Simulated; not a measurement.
AlP with Ge replacing P: Gradients around a point defect

Defect: Ge replacing P, cell charge -1, 54 atoms; a supercell of AlP (zinc blende type, F-43m) built from an entry of the Crystallography Open Database (COD), with the ions relaxed around the defect (PBE).

```cif
data_Al27GeP26
_symmetry_space_group_name_H-M 'F-43m'
_symmetry_Int_Tables_number 216
_cell_length_a 16.3530
_cell_length_b 16.3530
_cell_length_c 16.3530
_cell_angle_alpha 90.000
_cell_angle_beta 90.000
_cell_angle_gamma 90.000
loop_
_atom_site_label
_atom_site_type_symbol
_atom_site_symmetry_multiplicity
_atom_site_Wyckoff_symbol
_atom_site_fract_x
_atom_site_fract_y
_atom_site_fract_z
Al1 Al 16 e 0.4163 0.0837 0.4163
Al3 Al 24 g 0.7500 0.0828 0.7500
Al5 Al 48 h 0.7492 0.9166 0.5834
Al14 Al 4 d 0.7500 0.7500 0.7500
Al18 Al 16 e 0.0834 0.5834 0.9166
Ge Ge 4 a 0.5000 0.0000 0.5000
P29 P 48 h 0.6674 0.0005 0.6674
P32 P 16 e 0.8335 0.8335 0.6665
P36 P 16 e 0.1668 0.6668 0.8332
P42 P 24 f 0.0000 0.6668 0.0000
```

One atom of each set is listed; the run and its k-mesh use a cell of 54 atoms with edges of 11.56, 11.56, 11.56 Å.

All values are calculated (DFT, PBE, plane waves and PAW, scalar-relativistic, 420 eV cutoff, Γ-centred 2×2×2 k-points, Fermi–Dirac smearing 0.01 eV, cell charge -1), not measured.

C_Q = eQV_zz/h, which is 24.18 MHz for Q = 1 b and V_zz = 10²¹ V/m²; η = (V_xx − V_yy)/V_zz.

Moments used: Q(73Ge) = -196.0 mb; Q(27Al) = 146.6 mb. A dash for C_Q marks nuclei without such a moment.

Task: List the sites by distance from the defect with their parameters.

Result: The run is not spin-polarised.

```
site  atoms alike  distance (Å)  to the next image (Å)  V_zz (10²¹ V/m²)     η  C_Q (MHz)
  Ge            1          0.00                  11.56              0.00     –          0
 Al1            4          2.37                   9.72             -2.12  0.00      -7.52
 P29           12          3.87                   7.69             -1.09  0.19          –
 Al5           12          4.51                   8.07             -0.25  0.60     -0.898
 P42            6          5.45                   8.62            -0.089  0.56          –
 Al3            6          5.94                   5.94              0.44  0.37       1.57
 P36            4          6.68                   6.68              0.20  0.00          –
Al14            1          7.08                   7.08              0.00     –          0
```

The nearest sites are listed, then the nearest (where missing) and the farthest of each element: 8 of 10 sites, with |V_zz| up to 0.16 on the others.

In the pure host every site is cubic and has no gradient, so all of these come from the defect and its images.

The impurity has 4 Al at 2.37 Å.

The defect repeats with the cell of 54 atoms, so it feels its images. Al3, P36 and Al14 lie about as near to a second image as to the first, so V_zz and η there (zeros too) aren't those beside a lone defect. The relaxation keeps the site symmetry -43m of the start, so the impurity can't leave its site; a start off the site could end lower. A uniform background compensates the cell's charge.

The relaxation (3 steps) took 2.1 min of wall time (2.1 min of CPU time) and 1.7 GiB at its peak, on 1 thread of Arm Neoverse V1 (aarch64; 8 cores open to the job, memory cap 3.0 GiB, no GPU), a shared host with a load of 0.6 a core.
